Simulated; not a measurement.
# NbW (Cmmm): a series of runs, part 2 of 2

Earlier steps stand in the parts before.

### 4 Relaxation of cell and atoms, PBEsol, target pressure 30 GPa, at which the enthalpy is minimised

The input, input.yaml:

```yaml
crystal:
  lattice:
    - [1.61742925, -2.2736268592, 0.0]
    - [1.61742925, 2.2736268592, 0.0]
    - [0.0, 0.0, 4.5984946638]
  atoms:
    - { symbol: W, position: [0.5, 0.5, 0.5] }
    - { symbol: Nb, position: [0.0, 0.0, 0.0] }
kpoints:
  mp_grid: { grid: [10, 10, 6] }
scf:
  occupations: { method: fermi_dirac, width: 0.05 }
hamiltonian:
  xc: pbesol
  pseudopotentials: { kind: all_electron, lapw: { basis_error: 0.001 } }
output:
  forces: true
  stress: true
relax:
  f_tol: 0.005
  max_steps: 60
  cell: { p_target: 30 }
```

Potentials or basis: all-electron LAPW, scalar-relativistic.

Launch:

```sh
> dft run input.yaml --threads 1 --pin off --max-ram 3072MiB --backend cpu --events-out ev --progress --plain --runs-dir out
```

The program printed:

```text
Warning: RAYON_NUM_THREADS=1 ignored (pool sized by the plan → 1); use --threads N
The last accepted step is kept in <dir> (removed where the run ends without a failure and the disk answers)
LAPW: plane waves up to 8.811 Å⁻¹, error target 1.0e-3 eV per atom; small_component_spin mean_spin; Nb in spheres of 1.353 Å, 29 of its electrons in bands, Dirac shells []; W in spheres of 1.353 Å, 44 of its electrons in bands, Dirac shells [] (how accurate: hamiltonian.pseudopotentials.lapw.basis_error, Limitations)
Engine: dft, x86_64-unknown-linux-gnu
Pseudopotentials: kind: all_electron
Pseudopotential: W, LAPW, valence charge 44, lapw/all_electron/scalar/gaussian/W, Koelling and Harmon's equation, gaussian nucleus
Pseudopotential: Nb, LAPW, valence charge 29, lapw/all_electron/scalar/gaussian/Nb, Koelling and Harmon's equation, gaussian nucleus
Functional definition: PBEsol
  exchange = pbesol_x
  correlation = pbesol_c
Crystal: 2 atoms, lattice volume = 33.821 Å³
Basis set: ecut = 295.76927162970446 eV, 395 PW (Γ), exchange–correlation at level 2
Bands: 44, of which v1, the nominal top of the filled ones, is band 37 counted from 1 (36 counted from 0)
Symmetry: 8 space group operations
Space group: Cmmm (ITA 65), of the structure as read, at distance tolerance 3.2e-5 Å
k-points: 124 of 600
Non-local potential: W, projectors of the file, none
Non-local potential: Nb, projectors of the file, none
Initial density: superposition of atomic densities (chi_scale 0.1, normalization cell, long waves kept (reshape's long-wave potential 0.00 eV rms))
Initial wavefunctions: plane waves of lowest kinetic energy (no species holds an atomic orbital)
Functional: x = pbesol(κ = 0.804, μ = 0.12345679012345678), c = pbesol(β = 0.046)
iter 1 solved again at ethr=2.56e-3 eV; its pass at ethr=1.00e-1 eV (dr2=1.87e0 eV) is discarded
SCF iter   1: F=—  HF=-542963.875328 eV  |F-HF|=—  |Δ(HF+E_count)|=         —  Δρ=5.51e-2  dr2=1.87e0  ethr=2.56e-3  ⟨swp⟩=2.0  Hψ=32648  notcnv=0
preconditioner: auto → Kerker (q_TF=auto, 3.102 Å⁻¹)  [metal: Δε(μ)=0.011 eV  Ē_g=26.768 eV  σ=0.050 eV  W_gap=0.05  n_scr=22 (ndim 8)  ℏωp=38.8 eV  f_vac=0.000  D(μ)=2.46/eV (n_scr^D=30)]
iter 2 solved again at ethr=2.39e-4 eV; its pass at ethr=2.56e-3 eV (dr2=1.75e-1 eV) is discarded
SCF iter   2: F=—  HF=-542963.047634 eV  |F-HF|=—  |Δ(HF+E_count)|=   8.28e-1  Δρ=2.30e-2  dr2=1.75e-1  ethr=2.39e-4  ⟨swp⟩=2.0  Hψ=27590  notcnv=0
SCF iter   3: F=—  HF=-542962.994422 eV  |F-HF|=—  |Δ(HF+E_count)|=   5.32e-2  Δρ=1.69e-2  dr2=1.34e-1  ethr=2.39e-4  ⟨swp⟩=2.0  Hψ=16803  notcnv=0
SCF iter   4: F=—  HF=-542962.981110 eV  |F-HF|=—  |Δ(HF+E_count)|=         —  Δρ=1.01e-2  dr2=3.55e-2  ethr=1.83e-4  ⟨swp⟩=2.0  Hψ=14249  notcnv=0
the basis was enlarged: its passes take 497.0 KiB over the memory plan, 1 of 1 planned eigensolver slots
SCF iter   5: F=—  HF=-542962.976117 eV  |F-HF|=—  |Δ(HF+E_count)|=   4.99e-3  Δρ=4.84e-3  dr2=1.19e-2  ethr=4.87e-5  ⟨swp⟩=2.0  Hψ=16158  notcnv=0
SCF iter   6: F=—  HF=-542962.974109 eV  |F-HF|=—  |Δ(HF+E_count)|=   2.01e-3  Δρ=1.73e-3  dr2=1.20e-3  ethr=1.63e-5  ⟨swp⟩=2.0  Hψ=15686  notcnv=0
SCF iter   7: F=—  HF=-542962.974173 eV  |F-HF|=—  |Δ(HF+E_count)|=   6.36e-5  Δρ=6.07e-4  dr2=1.79e-4  ethr=1.65e-6  ⟨swp⟩=2.0  Hψ=16207  notcnv=0
SCF iter   8: F=—  HF=-542962.974148 eV  |F-HF|=—  |Δ(HF+E_count)|=   2.43e-5  Δρ=1.88e-4  dr2=6.82e-6  ethr=2.46e-7  ⟨swp⟩=2.0  Hψ=16207  notcnv=0
SCF iter   9: F=—  HF=-542962.974149 eV  |F-HF|=—  |Δ(HF+E_count)|=   6.92e-7  Δρ=2.60e-5  dr2=4.35e-7  ethr=9.35e-9  ⟨swp⟩=2.0  Hψ=16207  notcnv=0
SCF iter  10: F=-542962.974149 eV  HF=-542962.974149 eV  |F-HF|=2.14e-8  |Δ(HF+E_count)|=   5.45e-8  Δρ=8.11e-6  dr2=2.69e-8  ethr=5.96e-10  ⟨swp⟩=2.0  Hψ=16207  notcnv=0
SCF 1 converged in 10 iterations: F = -542962.974149 eV  dr2 = 2.69e-8
relax step   1: F+E_penalty+E_count = -542962.97414899 eV  Δ(F+E_penalty+E_count) = +0.000e0 eV  max|allowed force component| = 1.775e-30 eV/Å  Δτ_max = 0.0000 Å  P = -6.726 GPa  Ω = 33.821 Å³  (10 SCF iters, accepted)
[... 18 lines left out ...]
Crystal: 2 atoms, lattice volume = 29.880 Å³
Basis set: ecut = 321.24047064436365 eV, 395 PW (Γ), exchange–correlation at level 2
iter 1 solved again at ethr=4.38e-7 eV; its pass at ethr=1.00e-1 eV (dr2=3.20e-4 eV) is discarded
[... 35 lines left out ...]
relax step   5: F+E_penalty+E_count = -542962.72561974 eV  Δ(F+E_penalty+E_count) = +5.219e-3 eV  max|allowed force component| = 9.861e-32 eV/Å  Δτ_max = 0.0000 Å  P = +30.101 GPa  Ω = 29.763 Å³  (5 SCF iters, accepted)
Crystal: 2 atoms, lattice volume = 29.770 Å³
Basis set: ecut = 322.0276175117183 eV, 395 PW (Γ), exchange–correlation at level 2
iter 1 solved again at ethr=3.69e-8 eV; its pass at ethr=1.00e-1 eV (dr2=2.69e-5 eV) is discarded
SCF iter   1: F=—  HF=-542962.726945 eV  |F-HF|=—  |Δ(HF+E_count)|=         —  Δρ=3.35e-4  dr2=4.72e-5  ethr=3.69e-8  ⟨swp⟩=4.7  Hψ=29220  notcnv=0
preconditioner: auto → Kerker (q_TF=auto, 3.168 Å⁻¹)  [metal: Δε(μ)=0.019 eV  Ē_g=27.799 eV  σ=0.050 eV  W_gap=0.09  n_scr=18 (ndim 8)  ℏωp=41.4 eV  f_vac=0.000  D(μ)=1.75/eV (n_scr^D=22)]
SCF iter   2: F=—  HF=-542962.726933 eV  |F-HF|=—  |Δ(HF+E_count)|=   1.19e-5  Δρ=1.84e-4  dr2=1.01e-5  ethr=3.69e-8  ⟨swp⟩=2.0  Hψ=16206  notcnv=0
SCF iter   3: F=—  HF=-542962.726931 eV  |F-HF|=—  |Δ(HF+E_count)|=   2.77e-6  Δρ=1.22e-4  dr2=6.04e-6  ethr=1.38e-8  ⟨swp⟩=2.0  Hψ=16206  notcnv=0
iter 4 solved again at ethr=5.61e-10 eV; its pass at ethr=8.27e-9 eV (dr2=4.09e-7 eV) is discarded
SCF iter   4: F=—  HF=-542962.726929 eV  |F-HF|=—  |Δ(HF+E_count)|=   1.57e-6  Δρ=3.61e-5  dr2=4.09e-7  ethr=5.61e-10  ⟨swp⟩=2.0  Hψ=27328  notcnv=0
SCF iter   5: F=—  HF=-542962.726929 eV  |F-HF|=—  |Δ(HF+E_count)|=   5.18e-8  Δρ=1.07e-5  dr2=5.92e-8  ethr=5.60e-10  ⟨swp⟩=2.0  Hψ=16206  notcnv=0
SCF iter   6: F=-542962.726929 eV  HF=-542962.726929 eV  |F-HF|=6.98e-10  |Δ(HF+E_count)|=   1.18e-7  Δρ=3.13e-6  dr2=2.09e-9  ethr=8.10e-11  ⟨swp⟩=2.0  Hψ=16206  notcnv=0
SCF 6 converged in 6 iterations: F = -542962.726929 eV  dr2 = 2.09e-9
relax step   6: F+E_penalty+E_count = -542962.72692896 eV  Δ(F+E_penalty+E_count) = -1.309e-3 eV  max|allowed force component| = 0.000e0 eV/Å  Δτ_max = 0.0000 Å  P = +30.016 GPa  Ω = 29.770 Å³  (6 SCF iters, accepted)
iter 1 solved again at ethr=5.92e-11 eV; its pass at ethr=1.00e-1 eV (dr2=4.32e-8 eV) is discarded
SCF iter   1: F=—  HF=-542962.726928 eV  |F-HF|=—  |Δ(HF+E_count)|=         —  Δρ=3.98e-6  dr2=1.79e-9  ethr=5.92e-11  ⟨swp⟩=6.7  Hψ=40192  notcnv=0  reapply=71
preconditioner: auto → Kerker (q_TF=auto, 3.168 Å⁻¹)  [metal: Δε(μ)=0.019 eV  Ē_g=27.799 eV  σ=0.050 eV  W_gap=0.10  n_scr=18 (ndim 8)  ℏωp=41.4 eV  f_vac=0.000  D(μ)=1.75/eV (n_scr^D=22)]
SCF iter   2: F=-542962.726928 eV  HF=-542962.726928 eV  |F-HF|=1.16e-10  |Δ(HF+E_count)|=   2.56e-8  Δρ=2.29e-6  dr2=4.01e-10  ethr=1.14e-11 (applied; sched 2.45e-12)  ⟨swp⟩=2.0  Hψ=16206  notcnv=0
SCF 7 converged in 2 iterations: F = -542962.726928 eV  dr2 = 4.01e-10
relax step   7: F+E_penalty+E_count = -542962.72692837 eV  Δ(F+E_penalty+E_count) = +5.886e-7 eV  max|allowed force component| = 1.578e-30 eV/Å  Δτ_max = 0.0000 Å  P = +30.016 GPa  Ω = 29.770 Å³  stress off target by 3.04e-2 GPa  SCF on the basis re-selected at this cell (its energy is not comparable with the rows above)  (2 SCF iters)
basis re-selected at this cell: Δ(F+E_penalty+E_count) = +5.886e-7 eV, ΔP = +0.000 GPa vs the last step (what re-selecting the basis moved, after the strain that the cell walked since its last selection, with what the two solves' SCF thresholds leave and, on support functions, any second-order correction that the steps lacked; it is no measure of the basis error at this ecutwfc). This SCF's stress stands 3.04e-2 GPa from its target on what of the cell is left free (relax.cell.stress_tol is 5.00e-2 GPa) and its largest allowed force component is 1.58e-30 eV/Å (relax.f_tol is 5.00e-3 eV/Å): within both
SCF converged after 2 iterations
Free energy (F): -542962.726928 eV
Harris-Foulkes:  -542962.726928 eV  (|F-HF|=1.16e-10)
Internal energy: -542962.713571 eV  (E = F + TS)
E sigma→0 (E₀):  -542962.720250 eV
Entropy (-TS):   -0.013357 eV (-6.678 meV/atom)
Fermi energy:    27.531512 eV
--- Per-component energies (eV) ---
  E_band       = -7847.880074
  E_kinetic    = 599186.201349
  E_xc         = -11891.152485
  E_electrostatic = -1130257.762436  (all electrons and nuclei)
  E_smearing   = -0.013357  (= −TS)
  E_closure    = 0.000000  (closes the sum)
  E_atoms      = -542939.716474  (free atoms, spherical and without spin; not in F)
  Σ components = -542962.726928   (vs F -542962.726928, Δ=0.00e0)
  Basis errors (estimates in eV, not in F): energy 2.1e-4 per atom: plane waves 1.8e-4 (9.3e-5 summed), levels above the bands 6.2e-90, relativity 3.2e-8, radial functions 3.0e-5, core shells 2.0e-6; eigenvalues (radial functions only) 1.4e-6; not estimated: angular momenta, meshes, grids; target (lapw.basis_error) 1.0e-3; muffin-tin radii Nb 1.297 Å, W 1.297 Å
--- Forces (eV/Å), atoms counted from 1 ---
  atom   1  W     -0.00000000     0.00000000     0.00000000
  atom   2  Nb     0.00000000     0.00000000     0.00000000
  max |Σ_I F_I| component: 3.16e-30 eV/Å
--- Stress (GPa, compression-positive) ---
       30.009106       0.000000       0.000000
        0.000000      30.030407       0.000000
        0.000000       0.000000      30.007529
  P = ⅓ Tr σ = 30.0157 GPa (300.157 kbar)
--- Relaxed structure (6 steps of the walk, 6 accepted, 1 SCFs on fresh bases) ---
  F+E_penalty+E_count = -542962.72692837 eV   max|allowed force component| = 1.578e-30 eV/Å   (the final SCF, on the basis selected at the relaxed cell)
  cell:  # Å, volume = 29.7701 Å³
    - [1.5472313921647927, -2.1886013382490237, 0.0]
    - [1.5472313921647927, 2.1886013382490237, 0.0]
    - [0.0, 0.0, 4.395700975763147]
  atoms:
    - { symbol: W, position: [0.49999999999999994, 0.49999999999999994, 0.49999999999999994] }
    - { symbol: Nb, position: [0.0, 0.0, 0.0] }
```

Run time: 7.4 min. Hardware: 1 thread of Intel Xeon at 2.50GHz (Skylake/Cascade Lake), shared host; peak memory 0.8 GiB.

What came out:

```yaml
Free_energy: -542962.7269 eV
Relaxed_volume: 14.89 Å³/atom
Relaxed_cell: a = 2.680 Å, b = 2.680 Å, c = 4.396 Å, α = 90.00°, β = 90.00°, γ = 109.48°
Space_group_after_relaxing_to_0.05_Å: Cmmm (No. 65)
Energy_change_on_relaxing_the_enthalpy_is_what_falls: +123.6 meV/atom
Ionic_steps: 7
Pressure_after_relaxing: 30.0 GPa
```

Step by step:
| step | energy change (eV) | largest force (eV/Å) | volume (Å³) |
| --- | --- | --- | --- |
| 1 | 0.0000 | 0.0000 | 33.82 |
| 2 | 0.3831 | 0.0000 | 29.13 |
| 3 | 0.2277 | 0.0000 | 29.88 |
| 4 | 0.2433 | 0.0000 | 29.79 |
| 5 | 0.2485 | 0.0000 | 29.76 |
| 6 | 0.2472 | 0.0000 | 29.77 |
| 7 | 0.2472 | 0.0000 | 29.77 |

Final structure:
```
CELL_PARAMETERS angstrom
1.54723 -2.18860 0.00000
1.54723 2.18860 0.00000
0.00000 0.00000 4.39570
ATOMIC_POSITIONS crystal
W 0.50000 0.50000 0.50000
Nb 0.00000 0.00000 0.00000
```

### 5 Overview

| cell | pressure (GPa) |
| --- | --- |
| relaxed to 10 GPa | 10.0 |
| relaxed to 20 GPa | 20.0 |
| relaxed to 30 GPa | 30.0 |

Alike in all rows: task relaxation of cell and atoms; level PBEsol; potentials or basis all-electron LAPW, scalar-relativistic; no spin polarisation; k mesh 10 × 10 × 6; smearing fermi-dirac 0.05 eV; basis error allowed 0.001 eV/atom.

Compare energies only between runs with the same functional and basis.
